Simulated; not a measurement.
# ZrCl4: the cost of one run

Method: DFT, r2SCAN, no spin polarisation, plane waves, PAW.

**1. The system as given**

It takes space group P2/c (No. 13, monoclinic). Conventional cell: a = 6.441 Å, b = 7.500 Å, c = 6.335 Å, α = 90.00°, β = 109.30°, γ = 90.00°. Cl (site symmetry 1) is surrounded by 2 Zr at 2.53 to 2.69 Å. Around Zr (site symmetry 2) lie 6 Cl at 2.34 to 2.69 Å. Cl (site symmetry 1) has 1 Zr at 2.34 Å as nearest neighbours.

The coordinates stand in the input below.

It starts from an earlier solution of the starting cell (checkpoint.read).

**2. The relaxation**

input.yaml reads:

```yaml
crystal:
  lattice:
    - [6.441291, 0.0, 0.0]
    - [0.0, 7.500494, 0.0]
    - [-2.093799, 0.0, 5.978948]
  atoms:
    - { symbol: Cl, position: [0.2263, 0.1076, 0.9978] }
    - { symbol: Cl, position: [0.7737, 0.1076, 0.5022] }
    - { symbol: Cl, position: [0.7737, 0.8924, 0.0022] }
    - { symbol: Cl, position: [0.2263, 0.8924, 0.4978] }
    - { symbol: Zr, position: [0.0, 0.1641, 0.25] }
    - { symbol: Zr, position: [0.0, 0.8359, 0.75] }
    - { symbol: Cl, position: [0.7448, 0.3629, 0.0205] }
    - { symbol: Cl, position: [0.2552, 0.3629, 0.4795] }
    - { symbol: Cl, position: [0.2552, 0.6371, 0.9795] }
    - { symbol: Cl, position: [0.7448, 0.6371, 0.5205] }
  symmetry: { tolerance: 0.0003 }
kpoints:
  mp_grid: { grid: [4, 3, 4], shift: [0, 0, 0] }
magnetization:
  spin_polarized: false
scf:
  occupations: { method: fermi_dirac, width: 0.0149 }
  lower_state_search: "off"
hamiltonian:
  pseudopotentials: { kind: paw }
  xc: r2scan
basis:
  ecutwfc: 500
  fft_grid_basis: typed
relax:
  max_steps: 60
  cell: { p_target: 0.0 }
output:
  forces: true
  stress: true
  eigenvalues: true
  bader: true
  populations: true
  elf: true
  write_potential: true
  volumetric_format: npy
  dos:
    e_range: [-12, 8]
    de: 0.05
    projected: { site_lists: { Cl: [Cl], Zr: [Zr] } }
  write_density: true
checkpoint:
  read: saved_state
```

Started as:

```console
$ dft run input.yaml --threads 2 --pin off --max-ram 3584MiB --backend cpu --events-out ev --progress --plain --runs-dir out
```

Q: Estimate wall time and peak memory on 2 threads of Intel Xeon Platinum 8375C at 2.90GHz (Ice Lake), shared host.

About 4.2 min, with a peak of 1.4 GiB.
